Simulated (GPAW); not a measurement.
# ZrPbO3 (Pm-3m) in GPAW: further runs, part 2 of 2

GPAW 26.7.0. Earlier steps stand in the parts before.

## Step 4: Dielectric tensor, PBE+U

run.py

```python
import numpy as np
from ase import Atoms
from ase.dft.bandgap import bandgap
from ase.io import write
from gpaw import GPAW, PW
from gpaw.response.df import DielectricFunction

atoms = Atoms(['Pb', 'Zr', 'O', 'O', 'O'],
              cell=[[4.208933, 0.0, 0.0],
                    [0.0, 4.208933, 0.0],
                    [0.0, 0.0, 4.208933]],
              scaled_positions=[[0.5, 0.5, 0.5],
                                [0.0, 0.0, 0.0],
                                [0.0, 0.5, 0.0],
                                [0.0, 0.0, 0.5],
                                [0.5, 0.0, 0.0]],
              pbc=True)

calc = GPAW(mode=PW(550),
            xc='PBE',
            kpts={'size': (5, 5, 5), 'gamma': True},
            occupations={'name': 'fermi-dirac', 'width': 0.001},
            setups={'Zr': ':d,8.0'},
            nbands=38,
            convergence={'density': 1e-06},
            maxiter=150,
            txt='gpaw.txt')
atoms.calc = calc
energy = atoms.get_potential_energy()
calc.write('gs.gpw')
write('result.traj', atoms)
print(f'Energy: {energy:.6f} eV')
print('Fermi level:', round(calc.get_fermi_level(), 4), 'eV')
print(f'Gap: {bandgap(calc)[0]:.4f} eV, direct: {bandgap(calc, direct=True)[0]:.4f} eV')

for size in [(9, 9, 9)]:
    name = 'x'.join(str(n) for n in size)
    dense = calc.fixed_density(kpts={'size': size, 'gamma': True},
                               nbands=68, convergence={'bands': 62, 'eigenstates': 1e-7},
                               update_fermi_level=True, txt=f'dense-{name}.txt')
    dense.write(f'{name}.gpw', mode='all')
    df = DielectricFunction(f'{name}.gpw', frequencies=np.array([0.0]), hilbert=False, eta=0.001,
                            ecut=80, nbands=62, intraband=False, txt=f'df-{name}.txt')
    for xc in ['RPA']:
        for direction in ['x', 'y', 'z', [0, 1, 1], [1, 0, 1], [1, 1, 0]]:
            e0, e = df.get_macroscopic_dielectric_constant(xc=xc, direction=direction)
            print(f'{name} {xc} {direction}: {e0:.4f} without, {e:.4f} with local fields')
```

Potentials or basis: GPAW PAW data sets (gpaw-data 1.2.1), pw.

Launch:

```sh
$ OMP_NUM_THREADS=1 python run.py
```

gpaw.txt:

```text
__  _  _
 | _ |_)|_||  |
 |__||  | ||/\| - 26.7.0

Input parameters:
  mode=PW(ecut=550.0),
  convergence={'density': 1e-06},
  kpts=MonkhorstPack(size=(5, 5, 5), gamma=True),
  maxiter=150,
  nbands=38,
  occupations=Occupations(name='fermi-dirac', width=0.001),
  setups={'Zr': ':d,8.0'},
  xc=XC(name='PBE')

Diagonalizing LCAO Hamiltonian
Converting LCAO to pw mode
    .---------.
   /|         |
  / |         |
 *  |         |
 |  |  Pb     |
 |  .---------.
 O /         /
 |/         /
 Zr---O----*

Atoms  # Å, Bohr magnetons
|   | symbol |        x |        y |        z |    initial magnetic moments |
|---|--------|----------|----------|----------|-----------------------------|
| 0 |     Pb | 2.104467 | 2.104467 | 2.104467 | ( 0.0000,  0.0000,  0.0000) |
| 1 |     Zr | 0.000000 | 0.000000 | 0.000000 | ( 0.0000,  0.0000,  0.0000) |
| 2 |      O | 0.000000 | 2.104467 | 0.000000 | ( 0.0000,  0.0000,  0.0000) |
| 3 |      O | 0.000000 | 0.000000 | 2.104467 | ( 0.0000,  0.0000,  0.0000) |
| 4 |      O | 2.104467 | 0.000000 | 0.000000 | ( 0.0000,  0.0000,  0.0000) |

Unit cell  # Å
| periodic |        x |        y |        z |  lengths |    angles |
|----------|----------|----------|----------|----------|-----------|
|      yes | 4.208933 | 0.000000 | 0.000000 | 4.208933 | 90.000000 |
|      yes | 0.000000 | 4.208933 | 0.000000 | 4.208933 | 90.000000 |
|      yes | 0.000000 | 0.000000 | 4.208933 | 4.208933 | 90.000000 |

Number of symmetries: 48
Symmetry operations  # r_c * U_cc + t_c -> r_c
|    | kind |            matrix            |
|----|------|------------------------------|
|  0 |  E   |  1, 0, 0,  0, 1, 0,  0, 0, 1 |
|  1 |  σ   |  1, 0, 0,  0, 1, 0,  0, 0,-1 |
|  2 |  σ   |  1, 0, 0,  0, 0, 1,  0, 1, 0 |
|  3 |  C4  |  1, 0, 0,  0, 0, 1,  0,-1, 0 |
|  4 |  C4  |  1, 0, 0,  0, 0,-1,  0, 1, 0 |
|  5 |  σ   |  1, 0, 0,  0, 0,-1,  0,-1, 0 |
|  6 |  σ   |  1, 0, 0,  0,-1, 0,  0, 0, 1 |
|  7 |  C2  |  1, 0, 0,  0,-1, 0,  0, 0,-1 |
|  8 |  σ   |  0, 1, 0,  1, 0, 0,  0, 0, 1 |
|  9 |  C2  |  0, 1, 0,  1, 0, 0,  0, 0,-1 |
| 10 |  C3  |  0, 1, 0,  0, 0, 1,  1, 0, 0 |
| 11 |  S6  |  0, 1, 0,  0, 0, 1, -1, 0, 0 |
| 12 |  S6  |  0, 1, 0,  0, 0,-1,  1, 0, 0 |
| 13 |  C3  |  0, 1, 0,  0, 0,-1, -1, 0, 0 |
| 14 |  C4  |  0, 1, 0, -1, 0, 0,  0, 0, 1 |
| 15 |  S4  |  0, 1, 0, -1, 0, 0,  0, 0,-1 |
| 16 |  C3  |  0, 0, 1,  1, 0, 0,  0, 1, 0 |
| 17 |  S6  |  0, 0, 1,  1, 0, 0,  0,-1, 0 |
| 18 |  σ   |  0, 0, 1,  0, 1, 0,  1, 0, 0 |
| 19 |  C4  |  0, 0, 1,  0, 1, 0, -1, 0, 0 |
| 20 |  C2  |  0, 0, 1,  0,-1, 0,  1, 0, 0 |
| 21 |  S4  |  0, 0, 1,  0,-1, 0, -1, 0, 0 |
| 22 |  S6  |  0, 0, 1, -1, 0, 0,  0, 1, 0 |
| 23 |  C3  |  0, 0, 1, -1, 0, 0,  0,-1, 0 |
| 24 |  S6  |  0, 0,-1,  1, 0, 0,  0, 1, 0 |
| 25 |  C3  |  0, 0,-1,  1, 0, 0,  0,-1, 0 |
| 26 |  C4  |  0, 0,-1,  0, 1, 0,  1, 0, 0 |
| 27 |  σ   |  0, 0,-1,  0, 1, 0, -1, 0, 0 |
| 28 |  S4  |  0, 0,-1,  0,-1, 0,  1, 0, 0 |
| 29 |  C2  |  0, 0,-1,  0,-1, 0, -1, 0, 0 |
| 30 |  C3  |  0, 0,-1, -1, 0, 0,  0, 1, 0 |
| 31 |  S6  |  0, 0,-1, -1, 0, 0,  0,-1, 0 |
| 32 |  C4  |  0,-1, 0,  1, 0, 0,  0, 0, 1 |
| 33 |  S4  |  0,-1, 0,  1, 0, 0,  0, 0,-1 |
| 34 |  S6  |  0,-1, 0,  0, 0, 1,  1, 0, 0 |
| 35 |  C3  |  0,-1, 0,  0, 0, 1, -1, 0, 0 |
| 36 |  C3  |  0,-1, 0,  0, 0,-1,  1, 0, 0 |
| 37 |  S6  |  0,-1, 0,  0, 0,-1, -1, 0, 0 |
| 38 |  σ   |  0,-1, 0, -1, 0, 0,  0, 0, 1 |
| 39 |  C2  |  0,-1, 0, -1, 0, 0,  0, 0,-1 |
| 40 |  σ   | -1, 0, 0,  0, 1, 0,  0, 0, 1 |
| 41 |  C2  | -1, 0, 0,  0, 1, 0,  0, 0,-1 |
| 42 |  C2  | -1, 0, 0,  0, 0, 1,  0, 1, 0 |
| 43 |  S4  | -1, 0, 0,  0, 0, 1,  0,-1, 0 |
| 44 |  S4  | -1, 0, 0,  0, 0,-1,  0, 1, 0 |
| 45 |  C2  | -1, 0, 0,  0, 0,-1,  0,-1, 0 |
| 46 |  C2  | -1, 0, 0,  0,-1, 0,  0, 0, 1 |
| 47 |  i   | -1, 0, 0,  0,-1, 0,  0, 0,-1 |

BZ-sampling:
  Number of BZ points: 125
  Number of IBZ points: 10

  Monkhorst-Pack size: [5, 5, 5]
  Monkhorst-Pack shift: [0, 0, 0]

K-points  # in reciprocal-cell coordinates
|   |                                coordinates |     weight |
|---|--------------------------------------------|------------|
| 0 | (  0.00000000,   0.00000000,   0.00000000) | 0.00800000 |
| 1 | (  0.20000000,   0.00000000,   0.00000000) | 0.04800000 |
| 2 | (  0.20000000,   0.20000000,   0.00000000) | 0.09600000 |
| 3 | (  0.20000000,   0.20000000,   0.20000000) | 0.06400000 |
| 4 | (  0.40000000,   0.00000000,   0.00000000) | 0.04800000 |
| 5 | (  0.40000000,   0.20000000,   0.00000000) | 0.19200000 |
| 6 | (  0.40000000,   0.20000000,   0.20000000) | 0.19200000 |
| 7 | (  0.40000000,   0.40000000,   0.00000000) | 0.09600000 |
| 8 | (  0.40000000,   0.40000000,   0.20000000) | 0.19200000 |
| 9 | (  0.40000000,   0.40000000,   0.40000000) | 0.06400000 |

Plane wave coefficients: 2203
Cutoff: 550.0 eV

Spin-components: 1 (collinear spins)
Bands:           38
Projectors:      27
Spin-degeneracy: 2
Datatype:        complex128

Parallelization:
  kpt:    1
  domain: 1
  band:   1

Density:
  Valence electrons: 44.0
  Components: 1
  Grid points: [24 24 24]
  Charge: 0.0  # |e|

Potential:
  Grid points: [24 24 24]

species:
  Pb:
    name:    Lead
    Z:       82.0
    valence: 14
    core:    68
    charge:  0.0  # [|e|]
    compensation charges:
      type: gauss
      rc: 0.38  # [Å]
      lmax: 2
    cutoffs:
      filter: 2.36  # [Å]
      core: 2.43  # [Å]
    projectors
    | kind |    occ | energy [eV] | rcut [Å] |
    |------|--------|-------------|----------|
    |   6s |  2.000 |     -11.969 |    1.259 |
    |   6p |  2.000 |      -3.506 |    1.275 |
    |   5d | 10.000 |     -21.211 |    1.217 |
    |    s |        |      15.243 |    1.259 |
    |    p |        |      23.705 |    1.275 |
    |    d |        |       6.001 |    1.217 |

    Using partial waves for Pb as LCAO basis

  Zr:
    name:    Zirconium
    Z:       40.0
    valence: 12
    core:    28
    charge:  0.0  # [|e|]
    Hubbard: {U: 8.0,  # eV
              l: 2,
              scale: True}
    compensation charges:
      type: gauss
      rc: 0.40  # [Å]
      lmax: 2
    cutoffs:
      filter: 2.39  # [Å]
      core: 1.59  # [Å]
    projectors
    | kind |    occ | energy [eV] | rcut [Å] |
    |------|--------|-------------|----------|
    |   4s |  2.000 |     -54.478 |    1.323 |
    |   5s |  2.000 |      -4.438 |    1.323 |
    |   4p |  6.000 |     -32.467 |    1.334 |
    |   5p |  0.000 |      -1.470 |    1.334 |
    |   4d |  2.000 |      -3.600 |    1.244 |
    |    d |        |      23.611 |    1.244 |

    Using partial waves for Zr as LCAO basis

  O:
    name:    Oxygen
    Z:       8.0
    valence: 6
    core:    2
    charge:  0.0  # [|e|]
    compensation charges:
      type: gauss
      rc: 0.21  # [Å]
      lmax: 2
    cutoffs:
      filter: 1.17  # [Å]
      core: 0.83  # [Å]
    projectors
    | kind |    occ | energy [eV] | rcut [Å] |
    |------|--------|-------------|----------|
    |   2s |  2.000 |     -23.961 |    0.688 |
    |   2p |  4.000 |      -9.029 |    0.598 |
    |    s |        |       3.251 |    0.688 |
    |    p |        |      18.182 |    0.598 |
    |    d |        |       0.000 |    0.619 |

    Using partial waves for O as LCAO basis

Reference energy: -671290.591503  # eV

eigensolver:
  PPCG
  Converge bands: occupied
  niter=2

density mixing:
  MSR1-Mixer
  Pratt-step length: 0.05
  Maximum mixing coefficient: 0.75
  Old densities: 10
  SVD Regularization: 0.005
  Good broyden scale: 1.0
  Trust region scale: 1.0
  Backstep threshold: 4.0
  History deletion threshold: 6.0
  Fourier metric: weight=20.0, sigma=0.015

occupation numbers:
  Fermi-Dirac:
    width: 0.0010  # eV

poisson solver:
  ecut: 4400.0  # eV

xc functional:
  name: PBE with 2 nearest neighbor stencil

convergence criteria:
- Maximum integral of absolute [dens]ity change: 1e-06 electrons / valence electron
- Maximum [total energy] change in last 3 cyles: 0.0005 eV / valence electron
- Maximum integral of absolute [eigenst]ate change: 4e-08 eV^2 / valence electron
maximum number of iterations: 150

SCF iterations
|iter     | |      energy | eigst |  dens |
|---------|-|-------------|-------|-------|
|iter:   1| |  -41.292828 | +0.17 |       |
|iter:   2| |  -39.081638 | -1.31 | -0.82 |
|iter:   3| |  -33.584446 | -0.51 | -0.88 |
|iter:   4| |  -33.581295 | -2.47 | -1.44 |
|iter:   5| |  -33.611183 | -2.57 | -1.67 |
|iter:   6| |  -33.613152 | -4.06 | -2.58 |
|iter:   7| |  -33.614157c| -4.88 | -2.93 |
|iter:   8| |  -33.614238c| -6.10 | -3.62 |
|iter:   9| |  -33.614243c| -7.04 | -4.24 |
|iter:  10| |  -33.614243c| -7.71c| -5.00 |
|iter:  11| |  -33.614243c| -8.22c| -5.49 |
|iter:  12| |  -33.614243c| -8.64c| -6.34c|

Converged in 12 steps
Energy contributions relative to reference atoms: (reference = -671290.591503)

Energy contributions:
  Kinetic:          32.935315
  Coulomb:         -38.433791
  Zero:              0.392750
  External:          0.000000
  Xc:              -28.508517
  Entropy:          -0.000000
  Spinorbit:         0.000000
  ----------------------------
  Free energy:     -33.614243
  Extrapolated:    -33.614243

dipole moment: (-39.068337, -39.068337, -39.068337)  # |e|*Ang

Fermi level: 6.227
Eigenvalues  # (at kpt = [0.000, 0.000, 0.000])
| band index |      eig [eV] | occ [0-2] |
|------------|---------------|-----------|
|          0 |       -43.098 |     2.000 |
|        ... |               |           |
|         14 |         3.517 |     2.000 |
|         15 |         3.517 |     2.000 |
|         16 |         5.161 |     2.000 |
|         17 |         5.161 |     2.000 |
|         18 |         5.161 |     2.000 |
|         19 |         5.460 |     2.000 |
[... 8 lines left out ...]
|         28 |        14.499 |     0.000 |
|         29 |        14.499 |     0.000 |
|        ... |               |           |
|         37 |        23.280 |     0.000 |

Gap: 2.704 eV
Transition (v -> c):
  (s=0, k=9, n=21, [0.40, 0.40, 0.40]) -> (s=0, k=4, n=22, [0.40, 0.00, 0.00])
Direct/indirect transitions are different
Direct gap: 2.992 eV
Transition at: (s=0, k=4, n=21, [0.40, 0.00, 0.00])
# Writing to gs.gpw (mode='')
```

What came out:

```yaml
Free_energy: -33.6142 eV
Band_gap_on_the_k_mesh: 2.70 eV, indirect (least direct gap 2.99 eV)
Electronic_dielectric_tensor_diagonal: 5.94
```

Electronic dielectric tensor:
```
5.94 0.00 0.00
0.00 5.94 0.00
0.00 0.00 5.94
```

Caveat: the long-wavelength limit can be off by several per cent where d states take part; response on these states lacks terms of the Hamiltonian; spin-orbit coupling is left out, which as a rule narrows the gap of such compounds by several tenths of an eV; an odd mesh through Γ misses points on the zone boundary, where band edges often lie.

## Step 5: Summary

```csv
U,gap on the mesh (eV)
Zr d U = 4.0 eV,2.74
Zr d U = 6.0 eV,2.72
Zr d U = 8.0 eV,2.70
```

Alike in all rows: task dielectric tensor; level PBE+U; potentials or basis GPAW PAW data sets (gpaw-data 1.2.1), pw; no spin polarisation; cell as given; k mesh 5 × 5 × 5; cutoff (eV) 550; smearing fermi-dirac 0.001 eV.

On the cell as given the gap runs from 2.70 eV (PBE+U) to 2.74 eV (PBE+U).

Caveats: the long-wavelength limit can be off by several per cent where d states take part; response on these states lacks terms of the Hamiltonian; spin-orbit coupling is left out, which as a rule narrows the gap of such compounds by several tenths of an eV; an odd mesh through Γ misses points on the zone boundary, where band edges often lie.

Total energies depend on the potentials used, so only differences within one code and one set of settings carry meaning.
